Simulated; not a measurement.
Runs of the program on Mo2N. The structure is trigonal, space group R-3m (No. 166). The conventional cell has a = 2.882 Å, b = 2.882 Å, c = 15.006 Å, α = 90.00°, β = 90.00°, γ = 120.00°. Mo (site symmetry 3m) is surrounded by 3 N at 2.15 Å. N (site symmetry -3m) is surrounded by 6 Mo at 2.15 Å. The cell comes from a database or a generator and needn't be the stable form of this composition.

| task | level | potentials or basis | cell | k mesh | cutoff (eV) | smearing | basis error allowed | mesh quality | gap on the mesh (eV) | pressure (GPa) | largest force (eV/Å) |
| --- | --- | --- | --- | --- | --- | --- | --- | --- | --- | --- | --- |
| density of states | PBEsol | all-electron PAW datasets made for the crystal | as given | 11 × 11 × 11 | 380 | fermi-dirac 0.05 eV | - | not flagged | none | (a) | 0.28 |
| phonons | PBEsol | all-electron LAPW, scalar-relativistic | as given | 11 × 11 × 11 | 330 | fermi-dirac 0.05 eV | 0.002 eV/atom | not flagged | none | - | 0.28 |
| single point | PBEsol | all-electron LAPW, scalar-relativistic | as given | 7 × 7 × 7 | 311 | fermi-dirac 0.03 eV | 0.002 eV/atom | coarse | none | -6.9 | 0.22 |
| relaxation of cell and atoms | PBEsol | all-electron LAPW, scalar-relativistic | relaxed to 20 GPa | 11 × 11 × 11 | - | fermi-dirac 0.05 eV | 0.002 eV/atom | not flagged | - | 20.0 | - |
| relaxation of cell and atoms | PBEsol | all-electron LAPW, scalar-relativistic | relaxed to 10 GPa | 11 × 11 × 11 | - | fermi-dirac 0.05 eV | 0.002 eV/atom | not flagged | - | 10.0 | - |
| relaxation of cell and atoms | PBEsol | all-electron LAPW, scalar-relativistic | relaxed to 5 GPa | 11 × 11 × 11 | - | fermi-dirac 0.05 eV | 0.002 eV/atom | not flagged | - | 5.0 | - |
| elastic constants | PBEsol | all-electron LAPW, scalar-relativistic | as given | 8 × 8 × 8 | 330 | fermi-dirac 0.05 eV | 0.002 eV/atom | coarse | none | -6.7 | - |

Alike in all rows: no spin polarisation.

Question: Estimate the missing entries.

Answer: (a) -7.0.

Caveats: some runs use coarse meshes; a metal's response needs a denser mesh (some runs); the k mesh is thin for a metal, which can move the energy by tens of meV per atom (some runs); the program warned that the printed levels may be off, so bands, gaps and densities of states are rough (some runs); the density of states is complete only up to the lowest level of the last band computed (some runs); the cell is more than 3 GPa from zero pressure, which shifts response properties (some runs); elastic constants of metals need much finer meshes, so these are rough (some runs).

A k mesh can miss the band edges, and the runs leave out spin-orbit coupling on Mo.

A gap of «none» marks a metal or a gap under the smearing width.

The runs don't all hold the same shells in valence.

Time and hardware: 7 timed runs behind this took 9.8 s to 9.3 min of wall time each (median 2.1 min), on 2 threads of Arm Neoverse V2. For example: PBEsol single point (3 atoms), 9.8 s; PBEsol cell relaxation (3 runs, 3 atoms), 2.1 to 2.4 min each; PBEsol phonon run, 6.7 min; PBEsol elastic-constant run (3 atoms), 9.3 min. Launch command: `dft run input.yaml --threads 2 --pin off --max-ram 8192MiB --backend cpu --events-out ev --progress --plain --runs-dir out`. This isn't a like-for-like benchmark. The hosts were shared, so the times are rough. The program was a development build.
